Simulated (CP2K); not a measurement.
Write the native input for CP2K 2026.2 that does the following.

* Task: single point
* Functional: PBEsol
* Potentials or basis: GTH_POTENTIALS Ni GTH-PBE-q18; TZVP-MOLOPT-SR-GTH basis
* Density cutoff: 8163 eV
* k mesh: 13 × 13 × 13
* Occupations: fermi-dirac, width 0.05 eV
* Spin: collinear spin, ferromagnetic start
* Starting moments: [2.5] μB
* SCF solver: diagonalisation with k points
* Quickstep method: GPW
* EPS_DEFAULT: 1.0E-10
* EPS_SCF: 1.0E-6
* MAX_SCF: 150
* SCF_GUESS: ATOMIC
* k points reduced by the point group: yes
* Mesh centred on Gamma: yes
* CHOLESKY: OFF
* EPS_EIGVAL: 1.0E-7
* MIXING METHOD: PULAY_MIXING
* MIXING ALPHA: 0.4
* NBUFFER: 6
* NGRIDS: 4
* Basis sets: Ni TZVP-MOLOPT-SR-GTH-q18
* Potentials: Ni GTH-PBE-q18 of GTH_POTENTIALS
* MULTIPLICITY of the start: 3
* ADDED_MOS: [11, 13]
* REL_CUTOFF (Ry): 60 Ry
* MIXING BETA (1/bohr): 1.5 1/bohr
* CUTOFF of the grids: 600 Ry

Crystal: Ni.

```
CELL_PARAMETERS angstrom
2.45730 0.00000 0.00000
1.22865 2.12808 0.00000
1.22865 0.70936 2.00638
ATOMIC_POSITIONS crystal
Ni 0.00000 0.00000 0.00000
```

One way to write it, as run:

ni_scf.inp

```
&GLOBAL
  PROJECT ni_scf
  RUN_TYPE ENERGY_FORCE
  PRINT_LEVEL LOW
&END GLOBAL
&FORCE_EVAL
  METHOD QS
  STRESS_TENSOR ANALYTICAL
  &DFT
    BASIS_SET_FILE_NAME BASIS_MOLOPT_UCL
    POTENTIAL_FILE_NAME GTH_POTENTIALS
    UKS T
    MULTIPLICITY 3
    &MGRID
      CUTOFF 600
      REL_CUTOFF 60
      NGRIDS 4
    &END MGRID
    &QS
      METHOD GPW
      EPS_DEFAULT 1.0E-10
    &END QS
    &KPOINTS
      SCHEME MONKHORST-PACK 13 13 13
      GAMMA_CENTERED T
      SYMMETRY T
      SYMMETRY_BACKEND SPGLIB
    &END KPOINTS
    &SCF
      SCF_GUESS ATOMIC
      EPS_SCF 1.0E-6
      MAX_SCF 150
      ADDED_MOS 11 13
      CHOLESKY OFF
      EPS_EIGVAL 1.0E-7
      &DIAGONALIZATION ON
        ALGORITHM STANDARD
      &END DIAGONALIZATION
      &MIXING ON
        METHOD PULAY_MIXING
        ALPHA 0.4
        BETA 1.5
        NBUFFER 6
      &END MIXING
      &SMEAR ON
        METHOD FERMI_DIRAC
        ELECTRONIC_TEMPERATURE [K] 580.226
      &END SMEAR
    &END SCF
    &XC
      &XC_FUNCTIONAL
        &PBE
          PARAMETRIZATION PBESOL
        &END PBE
      &END XC_FUNCTIONAL
    &END XC
    &PRINT
      &KPOINTS ON
      &END KPOINTS
      &MULLIKEN ON
      &END MULLIKEN
      &MO ON
        ENERGIES T
        OCCUPATION_NUMBERS T
        &EACH
          QS_SCF 0
        &END EACH
        ADD_LAST NUMERIC
      &END MO
    &END PRINT
  &END DFT
  &SUBSYS
    &CELL
      A 2.4572992075 0.0000000000 0.0000000000
      B 1.2286496037 2.1280835384 0.0000000000
      C 1.2286496037 0.7093611795 2.0063764012
      PERIODIC XYZ
    &END CELL
    &COORD
      SCALED
      Ni  0.0000000000 0.0000000000 0.0000000000
    &END COORD
    &KIND Ni
      BASIS_SET TZVP-MOLOPT-SR-GTH-q18
      POTENTIAL GTH-PBE-q18
      MAGNETIZATION 2.5
    &END KIND
    &PRINT
      &ATOMIC_COORDINATES ON
      &END ATOMIC_COORDINATES
      &CELL ON
      &END CELL
    &END PRINT
  &END SUBSYS
  &PRINT
    &FORCES ON
    &END FORCES
    &STRESS_TENSOR ON
    &END STRESS_TENSOR
  &END PRINT
&END FORCE_EVAL
```

Potentials or basis: GTH_POTENTIALS Ni GTH-PBE-q18; TZVP-MOLOPT-SR-GTH basis.

Run with:

```bash
$ OMP_NUM_THREADS=1 cp2k.psmp -i ni_scf.inp -o ni_scf.out
```

It gave:

- Pressure: -2.1 GPa
- Net moment: 0.64 μB per cell
- Absolute moment: 0.73 μB per cell
- Site moments: Ni +0.64 μB

Caveat: the potentials were made for another functional, which shifts forces and pressure; the basis of atomic orbitals isn't converged, which shifts pressures, moduli and gaps.

Wall time 3.3 min on 1 thread of Arm Neoverse V1, with other jobs on the host, peak memory 0.35 GiB.
